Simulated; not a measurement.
## SbPt, one cell by several methods

```
Sb Pt
1.0
     4.13000    0.00000    0.00000
    -2.06500    3.57668    0.00000
     0.00000    0.00000    5.47200
Sb Pt
2 2
Direct
  0.33333 0.66667 0.25000
  0.66667 0.33333 0.75000
  0.00000 0.00000 0.00000
  0.00000 0.00000 0.50000
```

Atom numbers follow the list: Sb1, Sb2, Pt3, Pt4.

The conventional cell has a = 4.130 Å, b = 4.130 Å, c = 5.472 Å, α = 90.00°, β = 90.00°, γ = 120.00°. Sb (atom 1) has 6 Pt at 2.75 Å as nearest neighbours. Around Pt (atom 3) lie 2 Pt at 2.74 Å and 6 Sb at 2.75 Å.

The cell comes from COD entry 1010041, which wasn't checked; take it as a given geometry.

No spin–orbit coupling, which matters for the heavy atoms here.

All numbers are computed: DFT, PBE, PAW with the program's default frozen-core files, scalar-relativistic; DFT, PBE, all-electron PAW with datasets made for the crystal, scalar-relativistic; DFT, PBE, all-electron LAPW, scalar-relativistic.

For PAW: a Γ-centred 11×11×8 k mesh, Fermi–Dirac smearing of 0.08 eV, cutoff 420 eV, no spin polarisation. The crystal-made all-electron datasets (AE datasets) take a cutoff of 260 eV at this cell. LAPW targets a basis error of 0.5 meV/atom. The runs share mesh, smearing and spin set-up. Plane-wave (PAW) pressures include the program's estimate of the Pulay term.

Stress and pressure are positive in compression.

No spin–orbit coupling: at heavy atoms the gradients can be off by tens of per cent for that reason.

In a metal, gradients converge slowly with the k mesh: the values move by tens of per cent from one mesh to another, at times in sign, so only the comparison on one mesh counts.

Levels count from the Fermi level.

```tsv
quantity	PAW	AE datasets	LAPW
pressure (GPa)	8.73	8.73	8.73
stress xx (GPa)	8.81	8.81	8.80
stress zz (GPa)	8.59	8.58	8.58
highest filled level at L (eV)	-3.135	-3.135	-3.135
lowest empty level at L (eV)	0.349	0.348	0.348
highest filled level at Γ (eV)	-0.088	-0.090	-0.090
lowest empty level at Γ (eV)	0.740	0.740	0.740
highest filled level at H (eV)	-1.806	-1.807	-1.807
lowest empty level at H (eV)	4.274	4.273	4.273
field gradient Vzz at Sb1 (10²¹ V/m²)	?	?	–
field gradient Vzz at Pt3 (10²¹ V/m²)	?	-6.07	–
```

(1) What belongs in the row "field gradient Vzz at Sb1 (10²¹ V/m²)", column "PAW"?

(2) Fill in "PAW" for the row "field gradient Vzz at Pt3 (10²¹ V/m²)".

(3) Give the missing entry: row "field gradient Vzz at Sb1 (10²¹ V/m²)", column "AE datasets".

## Answers

(1) 1.74.

(2) -6.01.

(3) 1.87.

Cost: 3 timed runs behind this (inputs of 4 atoms) needed 42 s to 2.8 min of wall time each, on one thread (processor not recorded). Launch command: `dft run input.yaml --threads 1 --pin off --max-ram 3072MiB --backend cpu --events-out ev --progress --plain --runs-dir out`. The program was a development build.
